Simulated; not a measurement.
TiAu:

```xyz
2
Lattice="3.2540 0.0000 0.0000 0.0000 3.2540 0.0000 0.0000 0.0000 3.2540" Properties=species:S:1:pos:R:3 pbc="T T T"
Au    0.0000    0.0000    0.0000
Ti    1.6270    1.6270    1.6270
```

Measurements of this composition are mostly on another form, of space group No. 51.

```yaml
Program: an electronic-structure code
Task: relaxation of cell and atoms
Functional: HSEsol
Potentials_or_basis: built-in PAW
Cutoff: "420 eV (not typed: the program's choice for these potentials)"
k_mesh: 4 × 4 × 4
Occupations: fermi-dirac, width 0.05 eV
Spin: no spin polarisation
```

At the start: volume 17.23 Å³/atom.

Task: Where does the relaxation end?

Result: It ends after 4 steps and the volume is 16.55 Å³/atom (-3.9 %); space group Pm-3m (No. 221, to 0.05 Å).

The path:
```csv
step,energy change (eV),largest force (eV/Å),volume (Å³)
1,0.0000,0.0000,34.46
2,-0.0271,0.0000,33.28
3,-0.0277,0.0000,33.11
4,-0.0268,0.0000,33.11
```

Final structure:
```cif
data_structure
_symmetry_space_group_name_H-M 'P 1'
_symmetry_Int_Tables_number 1
_cell_length_a 3.2111
_cell_length_b 3.2111
_cell_length_c 3.2111
_cell_angle_alpha 90.000
_cell_angle_beta 90.000
_cell_angle_gamma 90.000
_cell_volume 33.11
loop_
_atom_site_label
_atom_site_type_symbol
_atom_site_fract_x
_atom_site_fract_y
_atom_site_fract_z
_atom_site_occupancy
Au1 Au 0.00000 0.00000 0.00000 1
Ti1 Ti 0.50000 0.50000 0.50000 1
```

Caveat: the k mesh is coarse (spacing up to 0.48 Å⁻¹), so the values aren't converged, least of all with exact exchange; the plane-wave basis is chosen anew once the cell has moved, so the energies of steps on either side of that aren't comparable; the PAW data sets come from PBE, with cores solved anew for the run's functional, which leaves a small shift of forces and pressure.

Run time: a run of the HSEsol cell relaxation behind this (2 atoms in its input) took 39 s of wall time on 2 threads of Arm Neoverse V1, with a peak memory of 0.67 GiB. Command: `dft run input.yaml --threads 2 --pin off --max-ram 5632MiB --backend cpu --events-out ev --progress --plain --runs-dir out`. The host was shared with other jobs. The program was a development build.
